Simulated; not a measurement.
A plane-wave DFT run (scalar-relativistic PAW potentials unless the input names others): input and command.

```yaml
crystal:
  lattice:
    - [0.0, 2.1400588375, 2.568070605]
    - [2.1400588375, 0.0, 2.568070605]
    - [2.1400588375, 2.1400588375, 0.0]
  atoms:
    - { symbol: B, position: [0.0, 0.0, 0.0] }
    - { symbol: P, position: [0.75, 0.75, 0.75] }
basis:
  ecutwfc: 420
kpoints:
  mp_grid: { grid: [12, 12, 12] }
hamiltonian:
  xc: pbe
scf:
  occupations: { method: gaussian, width: 0.05 }
  max_iter: 3
output:
  forces: true
  eigenvalues: true
  stress: true
```

```bash
dft run input.yaml --threads 1 --pin off --max-ram 2560MiB --backend cpu --events-out ev --progress --plain --runs-dir out
```

Abridged log:
```
Basis set: ecut = 420 eV, 461 PW (Γ), exchange–correlation on 48×48×48 points (8 copies of the dense FFT grid, shifted against one another)
Bands: 8, of which v1, the nominal top of the filled ones, is band 4 counted from 1 (3 counted from 0)
Symmetry: 8 space group operations
k-points: 163 of 1728 (time reversal used)
SCF iter   1: F=—  HF=-911.948088 eV  |F-HF|=—  |Δ(HF+E_count)|=         —  Δρ=2.62e-3  dr2=1.83e-3  ethr=1.77e-3  ⟨swp⟩=4.4  Hψ=20776  notcnv=0
SCF iter   2: F=—  HF=-911.947660 eV  |F-HF|=—  |Δ(HF+E_count)|=   4.28e-4  Δρ=9.62e-4  dr2=2.05e-4  ethr=2.29e-5  ⟨swp⟩=3.3  Hψ=8508  notcnv=0
SCF iter   3: F=—  HF=-911.947662 eV  |F-HF|=—  |Δ(HF+E_count)|=   2.17e-6  Δρ=2.71e-4  dr2=1.75e-5  ethr=2.56e-6  ⟨swp⟩=3.0  Hψ=7245  notcnv=0
```

Find the fault.

The fault is too few SCF iterations (scf.max_iter: not typed → 3, the first being the value of the sound run). Setting it back cures it. The log, from which this was withheld above, says: «Error: did not converge after 3 iterations: dr2 = 1.75e-5 (threshold 1.00e-7), under the density mixer `msr1`, which `scf.mixing.algorithm: auto` chose by the deck's other keys (type `scf.mixing.algorithm: msr1` to keep it); raise `scf.max_iter`, which need not help a stalled SCF, or adjust the mixing (`scf.mixing`) or, under a smearing, its width (`scf.occupations.width` …» The run stopped without converging. A reference run from the same start on usual settings converged with pressure -0.19 GPa, largest force 0.000 eV/Å, no gap on the mesh.

The run took 3.4 s on 1 thread of Arm Neoverse V2, on a shared host, peak memory 0.28 GiB.